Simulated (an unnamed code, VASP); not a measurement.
**B27P26O (O_P) in two plane-wave programs**

One calculation is typed for both programs; each brings its own data sets. How far apart do they land? The cell is taken from a series of runs on this material, whose earlier steps may have relaxed, scaled, displaced or heated it; both programs get it as it stands.

Calculated with the unnamed code; plane waves, with VASP 6.6.1 beside it; r2SCAN.

### Step 1. The starting structure

The cell holds 54 atoms: 27 B, 26 P and 1 O. Cell: a = 9.623 Å, b = 9.623 Å, c = 9.623 Å, α = 60.0°, β = 60.0°, γ = 60.0°. It derives from BP (BP (F-43m)). Nearest the centre at fractional (0.250, 0.583, 0.583): O54 at 0.33 Å, B9 at 1.79 Å, B17 at 1.79 Å, B15 at 1.79 Å, B18 at 2.32 Å, P52 at 3.15 Å, P33 at 3.15 Å, P50 at 3.15 Å. The cell carries charge +1.

Coordinates:

```xyz
54
Lattice="0.0000 6.8046 6.8046 6.8046 0.0000 6.8046 6.8046 6.8046 0.0000" Properties=species:S:1:pos:R:3 pbc="T T T"
B    13.6052   13.6052   13.6038
B     2.2625    9.0620    6.7996
B    11.3335   11.3415   13.5954
B     2.2625    6.8009    9.0606
B     4.5212    9.0596    9.0582
B     6.7846   11.3230    9.0459
B    11.3335   13.5968   11.3402
B     6.7846    9.0473   11.3217
B     8.8964    4.6036    4.6022
B    13.6035    9.0754    9.0740
B     9.0584    4.5370    9.0660
B     4.5619    6.8294    2.2944
B     9.0584    9.0674    4.5356
B     4.5088    4.5185    4.5171
B     6.8697    6.6303    4.6022
B     4.5619    2.2958    6.8280
B     6.8697    4.6036    6.6289
B     9.2790    7.0129    7.0115
B    13.6037   11.3376   11.3362
B     9.0667    6.8006   11.3377
B    11.3415    9.0754   11.3361
B     9.0667   11.3391    6.7992
B     4.5235    6.8009    6.7996
B     6.8031    9.0674    6.7909
B    11.3415   11.3374    9.0740
B     6.8031    6.7923    9.0660
B     9.0955    9.1003    9.0989
P     3.3830    3.3861    3.3847
P     5.6684    5.6311    3.4010
P     7.9496    7.8869    3.4301
P     5.6684    3.4023    5.6298
P    10.2279    7.9618    5.6505
P     7.9496    3.4315    7.8856
P    10.2279    5.6518    7.9605
P    12.4859    7.9412    7.9398
P     3.3945    5.6626    5.6612
P     5.6976    7.8869    5.6821
P     7.9329   10.2042    5.6654
P     5.6976    5.6835    7.8856
P     7.9179    7.9618    7.9605
P    10.2073   10.2198    7.9398
P     7.9329    5.6668   10.2028
P    10.2073    7.9412   10.2184
P    12.4710   10.2049   10.2035
P     3.3903    7.9288    7.9274
P     5.6522   10.1906    7.9200
P     7.9287   12.4671    7.9316
P     5.6522    7.9214   10.1893
P     7.8972   10.2069   10.2055
P    10.1530   12.4880   10.2347
P     7.9287    7.9330   12.4658
P    10.1530   10.2361   12.4866
P    12.4703   12.4714   12.4700
O     7.7464    5.4803    5.4789
```

### Step 2. VASP: single point, r2SCAN, pair 1

With cell and atoms fixed, the geometry can't cause a difference; cores, projectors, grids and the points listed under the comparison can.

Lines of VASP's logs that name or quote its potential files are left out.

The input, INCAR:

```
SYSTEM = B27P26O
PREC = Accurate
ENCUT = 580
EDIFF = 1E-06
NELM = 120
ISMEAR = 0
SIGMA = 0.01
LREAL = Auto
ALGO = Normal
METAGGA = R2SCAN
LASPH = .TRUE.
NELECT = 216
NBANDS = 152
LORBIT = 11
LWAVE = .FALSE.
LCHARG = .FALSE.
ISIF = 2
ISYM = 2
GGA_COMPAT = .FALSE.
EFERMI = MIDGAP
LMIXTAU = .TRUE.
KPAR = 2
```

The input, POSCAR:

```
B27P26O
1.0
    0.0000000000      6.8045562257      6.8045562257
    6.8045562257      0.0000000000      6.8045562257
    6.8045562257      6.8045562257      0.0000000000
B P O
27 26 1
Direct
    0.9996117368      0.9996076032      0.9998102242
    0.9992611601      0.0000042346      0.3324902701
    0.9995901792      0.9984017835      0.6671676768
    0.9992611601      0.3322876491      0.0002068556
    0.9990874582      0.3321139472      0.3323165682
    0.9981815281      0.3312080171      0.6658557427
    0.9995901792      0.6669650558      0.9986044045
    0.9981815281      0.6656531217      0.3314106381
    0.0227374481      0.6536086479      0.6538112689
    0.3340281605      0.9994895689      0.9996921899
    0.3339385668      0.9984017835      0.3328192892
    0.3352101774      0.0019741551      0.6684392874
    0.3339385668      0.3326166682      0.9986044045
    0.3326266327      0.3312080171      0.3314106381
    0.3205821589      0.3557639371      0.6538112689
    0.3352101774      0.6682366664      0.0021767761
    0.3205821589      0.6536086479      0.3559665581
    0.3486964264      0.6817229154      0.6819255364
    0.6664740458      0.9995005348      0.9997031558
    0.6665811142      0.9996076032      0.3328408468
    0.6664630799      0.9994895689      0.6672572705
    0.6665811142      0.3326382258      0.9998102242
    0.6669777456      0.3322876491      0.3324902701
    0.6653752945      0.3326166682      0.6671676768
    0.6664630799      0.6670546495      0.9996921899
    0.6653752945      0.6669650558      0.3328192892
    0.6689476661      0.6682366664      0.6684392874
    0.2489368229      0.2484797391      0.2486823601
    0.2471632803      0.2526436535      0.5803923903
    0.2474442061      0.2566473523      0.9116225846
    0.2471632803      0.5801897693      0.2528462745
    0.2486840057      0.5817104946      0.9213894687
    0.2474442061      0.9114199636      0.2568499733
    0.2486840057      0.9211868477      0.5819131156
    0.2494780942      0.9173628344      0.9175654554
    0.5826425888      0.2493297580      0.2495323791
    0.5783934746      0.2566473523      0.5806733161
    0.5831936270      0.2493990609      0.9164227370
    0.5783934746      0.5804706951      0.2568499733
    0.5881603587      0.5817104946      0.5819131156
    0.5843363454      0.5825045832      0.9175654554
    0.5831936270      0.9162201159      0.2496016819
    0.5843363454      0.9173628344      0.5827072042
    0.5832404289      0.9162669179      0.9164695389
    0.9159938113      0.2490203003      0.2492229213
    0.9154532501      0.2484797391      0.5821659329
    0.9163032690      0.2493297580      0.9158716988
    0.9154532501      0.5819633119      0.2486823601
    0.9196171645      0.5801897693      0.5803923903
    0.9236208633      0.5804706951      0.9116225846
    0.9163032690      0.9156690778      0.2495323791
    0.9236208633      0.9114199636      0.5806733161
    0.9163725719      0.9162201159      0.9164227370
    0.2360760127      0.5691025017      0.5693051227
```

The input, KPOINTS:

```
Points of the shifted mesh
8
Reciprocal
 0.2500000000  0.2500000000  0.2500000000 1
 0.2500000000  0.2500000000  0.7500000000 1
 0.2500000000  0.7500000000  0.2500000000 1
 0.2500000000  0.7500000000  0.7500000000 1
 0.7500000000  0.2500000000  0.2500000000 1
 0.7500000000  0.2500000000  0.7500000000 1
 0.7500000000  0.7500000000  0.2500000000 1
 0.7500000000  0.7500000000  0.7500000000 1
```

PAW data sets: B, P and O (PBE family, release 64).

The run is started by

```sh
$ mpirun -np 8 vasp_std
```

Numbers of over 12 decimals in the logs are rounded to 6 here.

What it wrote:

```text
[banner, memory and clock lines left out]
running    8 mpi-ranks, on    1 nodes
[...]
|                                                                             |
|           W    W    AA    RRRRR   N    N  II  N    N   GGGG   !!!           |
|           W    W   A  A   R    R  NN   N  II  NN   N  G    G  !!!           |
|           W    W  A    A  R    R  N N  N  II  N N  N  G       !!!           |
|           W WW W  AAAAAA  RRRRR   N  N N  II  N  N N  G  GGG   !            |
|           WW  WW  A    A  R   R   N   NN  II  N   NN  G    G                |
|           W    W  A    A  R    R  N    N  II  N    N   GGGG   !!!           |
|                                                                             |
|     For optimal performance we recommend to set                             |
|       NCORE = 2 up to number-of-cores-per-socket                            |
|     NCORE specifies how many cores store one orbital (NPAR=cpu/NCORE).      |
|     This setting can greatly improve the performance of VASP for DFT.       |
[...]
DAV:   2    -0.446647481670E+03   -0.10754E+04   -0.10149E+04  2944   0.239E+02
DAV:   3    -0.519884267065E+03   -0.73237E+02   -0.72090E+02  3040   0.576E+01
DAV:   4    -0.521472900609E+03   -0.15886E+01   -0.15767E+01  3048   0.894E+00
DAV:   5    -0.521510900841E+03   -0.38000E-01   -0.37898E-01  3032   0.128E+00BRMIX: very serious problems
 the old and the new charge density differ
 old charge density:   217.00000 new  216.00000
BRMIX: very serious problems
 the old and the new charge density differ
 old charge density:   217.00000 new  216.00000
    0.403E+01
DAV:   6    -0.492482976212E+03    0.29028E+02   -0.24650E+01  2752   0.110E+01    0.246E+01
DAV:   7    -0.463902567369E+03    0.28580E+02   -0.63567E+00  3024   0.649E+00    0.525E+00
DAV:   8    -0.470386715844E+03   -0.64841E+01   -0.10008E+01  2632   0.796E+00    0.231E+00
DAV:   9    -0.470806749021E+03   -0.42003E+00   -0.15453E+00  2640   0.356E+00    0.149E+00
[...]
DAV:  19    -0.471011647781E+03   -0.76287E-05   -0.22117E-05  2584   0.173E-02    0.403E-03
DAV:  20    -0.471011649551E+03   -0.17698E-05   -0.39670E-06  2592   0.592E-03    0.191E-03
DAV:  21    -0.471011649532E+03    0.19409E-07   -0.30374E-07  1544   0.214E-03
   1 F= -.47101165E+03 E0= -.47101165E+03  d E =0.000000E+00
```

From OUTCAR (step 2):

```text
  Total      -19.3896674    -19.3896674    -19.3896674      4.0808810      4.0808810      4.0808810
  in kB      -49.3005229    -49.3005229    -49.3005229     10.3761226     10.3761226     10.3761226
  external PRESSURE =     -49.3005229 kB  Pullay stress =       0.0000000 kB

 POSITION                                       TOTAL-FORCE (eV/Angst)
 -----------------------------------------------------------------------------------
     13.60515     13.60518     13.60380         0.000013     -0.000186     -0.000186
      2.26248      9.06198      6.79956        -0.001842      0.001985     -0.001842
     11.33346     11.34155     13.59545        -0.000127     -0.002132     -0.001788
      2.26248      6.80094      9.06060        -0.001842     -0.001842      0.001985
      4.52115      9.05961      9.05823        -0.000190     -0.000190     -0.000190
      6.78458     11.32304      9.04591         0.001470      0.001470      0.004660
     11.33346     13.59683     11.34017        -0.000127     -0.001788     -0.002132
      6.78458      9.04728     11.32166         0.001470      0.004660      0.001470
      8.89641      4.60361      4.60224         0.033798     -0.028445     -0.028445
     13.60354      9.07538      9.07400        -0.005324      0.000580      0.000580
      9.05837      4.53699      9.06598        -0.001788     -0.002132     -0.000127
      4.56187      6.82939      2.29439        -0.001680     -0.001965     -0.001680
      9.05837      9.06736      4.53561        -0.001788     -0.000127     -0.002132
      4.50883      4.51848      4.51710         0.004660      0.001470      0.001470
[...]
-----------------------------------------------------------------------------------
    total drift:                               -0.005047     -0.004988     -0.004962

  FREE ENERGIE OF THE ION-ELECTRON SYSTEM (eV)
  ---------------------------------------------------
  free  energy   TOTEN  =      -471.0116495315 eV

  energy  without entropy=     -471.0116495315  energy(sigma->0) =     -471.01164953

[... 2 further parts left out ...]
```

The run ends at a pressure of -4.93 GPa, with forces up to 0.053 eV/Å.

### Step 3. The unnamed code: single point, r2SCAN, pair 1

The unnamed code runs on its PAW soft_1 files.

The same cell, functional and mesh now go to the unnamed code.

The input, input.yaml:

```yaml
crystal:
  checkpoint: "../qp1.relax.run"
  host: checkpoint
total_charge: 1
basis:
  ecutwfc: 500
  xc_grid: 2
hamiltonian:
  xc: r2scan
  pseudopotentials: { kind: paw, paw: { folder: soft_1 } }
kpoints:
  mp_grid: { grid: [2, 2, 2], shift: [0.5, 0.5, 0.5] }
scf:
  occupations: { method: fixed }
  max_iter: 100
output:
  forces: true
  eigenvalues: true
  charged_corrections:
    epsilon: 9.31
    static_epsilon: 9.42
    defect_position: [0.25, 0.583333, 0.583333]
  eigenstates: { localisation: true }
  populations: true
  band_densities: [{ bands: [v1, v1] }, { bands: [c1, c1] }]
  write_density: true
  write_potential: true
  volumetric_format: npy
  elf: true
checkpoint:
  read: "../qp1.relax.run"
  write: "../qp1.point.run"
  compress: false
  write_wavefunctions: false
  write_every: 100000
```

The run is started by

```sh
$ dft run input.yaml --threads 4 --pin off --max-ram 7536MiB --backend cpu --events-out ev --progress --plain --runs-dir out
```

What it wrote:

```text
Warning: the atoms were moved onto the symmetric positions of the space group found under crystal.symmetry.tolerance 1.0e-5 (fractional; no operation is sought that the atoms, as they stand in a round, miss by more than twice it, and no atom is moved by as much as it), and the run uses the moved positions. Before a round's move an operation carried an atom to 8.59e-5 Å from where it should land, the largest such dist [...]
[...]
E_local      = -2056.691838  (includes V_loc(G=0)·N_el)
  E_nonlocal   = 1067.960432
  E_hartree    = 622.187364
  E_xc         = -2725.224095
  E_vxc        = -2953.936976  (∫ρ·V_xc dr)
  E_paw        = -17028.366458  (= ΣΔE_a)
  E_vpaw       = -310.859347  (= ΣTr[D̂ρ^β])
  E_aug_tail   = 0.000272  (compensation charges beyond the density's cutoff)
  E_vtau       = 136.001017  (kinetic-family band-sum trace: ∫τ·v_τ [+ j·A + Jᵃ·Aᵃ] dr)
  E_ewald      = -7763.795641
  E_core_change = -2.891780  (= ΣΔE_core)
  E_smearing   = -0.000000  (= −TS)
  E_closure    = 0.000000  (closes the sum)
  E_deformation_potential = 16.017034  (in the stress; not in F)
  Σ components = -24565.726412   (vs F -24565.726412, Δ=0.00e0)
--- Forces (eV/Å), atoms counted from 1 ---
  atom   1  B     -0.00001174    -0.00013359    -0.00013359
  atom   2  P      0.00186187     0.00049044     0.00049044
  atom   3  B     -0.00040711    -0.00060218    -0.00040711
  atom   4  P      0.00344523     0.00168987     0.00344523
  atom   5  B      0.00116938    -0.00133366    -0.00054053
  atom   6  P      0.00040210    -0.00043403     0.00070962
  atom   7  B     -0.00040711    -0.00040711    -0.00060218
  atom   8  P      0.00344523     0.00344523     0.00168987
  atom   9  B      0.00014516     0.00014516     0.00014516
  atom  10  O     -0.01151565    -0.01151565    -0.01151565
  atom  11  B      0.00029308     0.00029308     0.00277648
  atom  12  P      0.00605003     0.00605003     0.00166581
  atom  13  B      0.00116938    -0.00054053    -0.00133366
  atom  14  P      0.00040210     0.00070962    -0.00043403
  atom  15  B      0.00029308     0.00277648     0.00029308
  atom  16  P      0.00605003     0.00166581     0.00605003
  atom  17  B      0.00082881    -0.00427958    -0.00427958
  atom  18  P      0.00099526     0.00030001     0.00030001
  atom  19  B      0.00013793     0.00009869     0.00009869
  atom  20  P     -0.00039037     0.00045168     0.00045168
  atom  21  B     -0.00054053    -0.00133366     0.00116938
  atom  22  P      0.00070962    -0.00043403     0.00040210
  atom  23  B      0.00005549    -0.00069338     0.00005549
  atom  24  P      0.00009012    -0.00058464     0.00009012
[...]
atom  47  B     -0.00133366     0.00116938    -0.00054053
  atom  48  P     -0.00043403     0.00040210     0.00070962
  atom  49  B      0.00009869     0.00013793     0.00009869
  atom  50  P      0.00045168    -0.00039037     0.00045168
  atom  51  B     -0.00133366    -0.00054053     0.00116938
  atom  52  P     -0.00043403     0.00070962     0.00040210
  atom  53  B     -0.00069338     0.00005549     0.00005549
  atom  54  P     -0.00058464     0.00009012     0.00009012
  max |Σ_I F_I| component: 9.37e-4 eV/Å
--- Charged-cell corrections in eV (Makov–Payne, q = +1.000 e, ε = 9.310 of the electrons, 9.420 with the ions) ---
  F (periodic)     = -24565.726412  (uncorrected; the corrections below are reported, never added to it)
  E_corr1          = +0.260537  (monopole, q²α_M/2εL)
  F Makov-Payne    = n/a  (the rows are of the electrons' constant alone; dft place-levels tells what screens the charge)
  no potential alignment in this run, which stands beside a crystal: run the host's input off dft write-host-input, and read the two finished runs by dft place-levels (neither reads a slab, a wire or a sheet, whose cell leaves a vacuum)
--- Band table (eV) ---
  k-point 0: bands = ["-12.9363", "-6.9626", "-5.9429", "-5.3715", "-5.3715", "-5.2521", "-4.9896", "-4.9896", "-4.9639", "-4.7357", "-4.7357", "-4.4958", "-4.0391", "-3.7044", "-3.7044", "-3.5543", "-3.3076", "-3.3076", "-2.9842", "-2.5803", "-2.5803", "-2.5279", "-2.5279", "-2.4223", "-2.3237", "-2.2046", "-2.2046", "0.0155", "0.0155", "0.1901", "0.4001", "0.5267", "0.5267", "0.5941", "0.6317", "0.6317", "0.6616",  [...]
  k-point 1: bands = ["-12.9363", "-6.6311", "-6.3260", "-5.8951", "-5.6805", "-5.5630", "-4.9718", "-4.6924", "-4.5578", "-4.3491", "-4.1002", "-4.0766", "-3.9009", "-3.8247", "-3.6146", "-3.4420", "-3.4141", "-3.3081", "-3.1609", "-3.0746", "-2.9967", "-2.9428", "-2.4843", "-2.2930", "-2.1711", "-2.1042", "-2.0107", "-0.3830", "-0.1203", "-0.0237", "0.1114", "0.2628", "0.3498", "0.3554", "0.4749", "0.5155", "0.5883 [...]
--- Löwdin populations: 54 sites ---
  site symbol       q [e]
     0      B      3.6217
     1      P      4.2845
     2      B      3.6289
     3      P      4.3043
     4      B      3.6243
     5      P      4.3358
     6      B      3.6289
     7      P      4.3043
     8      B      3.6284
     9      O      6.3403
    10      B      3.6308
    11      P      4.2863
    12      B      3.6243
    13      P      4.3358
    14      B      3.6308
    15      P      4.2863
    16      B      3.2290
    17      P      4.2842
    18      B      3.5815
    19      P      4.2881
    20      B      3.6243
    21      P      4.3358
    22      B      3.6011
    23      P      4.2840
[...]
46      B      3.6243
    47      P      4.3358
    48      B      3.5815
    49      P      4.2881
    50      B      3.6243
    51      P      4.3358
    52      B      3.6011
    53      P      4.2840
  spilling = 0.008065 (of n_electrons = 216.000000)
--- Band densities, each state counted as filled ---
  window                                       electrons  max residual (eV)  cut levels
  bands: [v1, v1]                               2.000000             1.7e-9           1
  bands: [c1, c1]                               2.000000             2.5e-4           0
```

Elapsed: 26 s, on 4 threads of Arm Neoverse V1, shared host; peak memory 1.7 GiB.

### Step 4. Comparison

Known differences besides the potentials themselves: VASP keeps PBE cores, the unnamed code makes them for the functional; fixed occupations in the unnamed code, narrow Gaussian smearing in VASP; the cutoff is 500 eV in the unnamed code and 580 eV in VASP (PREC = Accurate, projectors in real space). Total energies have different zeros and are not compared.

Both answers:

```
              quantity  unnamed  VASP  difference
gap on the k mesh (eV)   0.845  0.867      -0.021
```

The largest component of a force difference here is 33 meV/Å. A gap on the mesh is an upper bound, since the band edges may lie between its points. The cell carries a charge of +1 e against a uniform background, so its pressure also hangs on how the neutralising background is counted, and in a defect's cell a gap may be the spacing between its levels.

### Step 5. The unnamed code: single point, r2SCAN, pair 2

A single point takes one fixed geometry, so differences don't come from the geometry; what else differs is listed under the comparison.

The cell is taken from a series of runs on this material, whose earlier steps may have relaxed, scaled, displaced or heated it; both programs get it as it stands.

input.yaml: that of step 3 with these lines changed.

```diff
@@ -1,5 +1,5 @@
 crystal:
-  checkpoint: "../qp1.relax.run"
+  checkpoint: "../qm1.relax.run"
   host: checkpoint
-total_charge: 1
+total_charge: -1
 basis:
@@ -28,6 +28,5 @@
   volumetric_format: npy
-  elf: true
 checkpoint:
-  read: "../qp1.relax.run"
-  write: "../qp1.point.run"
+  read: "../qm1.relax.run"
+  write: "../qm1.point.run"
   compress: false
```

What it wrote:

```text
crystal.checkpoint: the structure is that of <dir>, a `relax` run, at its step 7: its result, under r2scan at a charge of -1 e; 54 atoms read, 0 with a starting moment; crystal.structure_sha256 for this input is
[...]
Crystal: 54 atoms, lattice volume = 630.129 Å³
Basis set: ecut = 500 eV, 16049 PW (Γ), exchange–correlation on 144×144×144 points (8 copies of the dense FFT grid, shifted against one another)
[...]
6      B      3.6463
     7      P      4.3166
[...]
50      B      3.6472
    51      P      4.3565
    52      B      3.6613
    53      P      4.3192
  spilling = 0.008724 (of n_electrons = 218.000000)
--- Band densities, each state counted as filled ---
  window                                       electrons  max residual (eV)  cut levels
  bands: [v1, v1]                               2.000000             3.5e-9           0
  bands: [c1, c1]                               2.000000             1.4e-5           0
[key lines of the parts left out:]
SCF converged after 2 iterations
Free energy (F): -24545.734840 eV
Fermi energy:    10.250070 eV
```

It took 27 s on 4 threads of Arm Neoverse V1, shared host; peak memory 2.6 GiB.

(Part 1 of 2 ends here.)

[Lines on the potential files, build, host, timing and source positions are cut from VASP's logs without a mark.]

[Logs are printed without paths, hosts, clocks, repeated set-up lines and the standing remarks that a program may print on its own settings, such as how far it seeks lower states.]

[Hosts, paths, dates, database ids (printed as entryN), source tags and the programs' standing remarks are cut or masked in the printed files.]

[VASP runs that did not converge can be left out without a line of their own.]
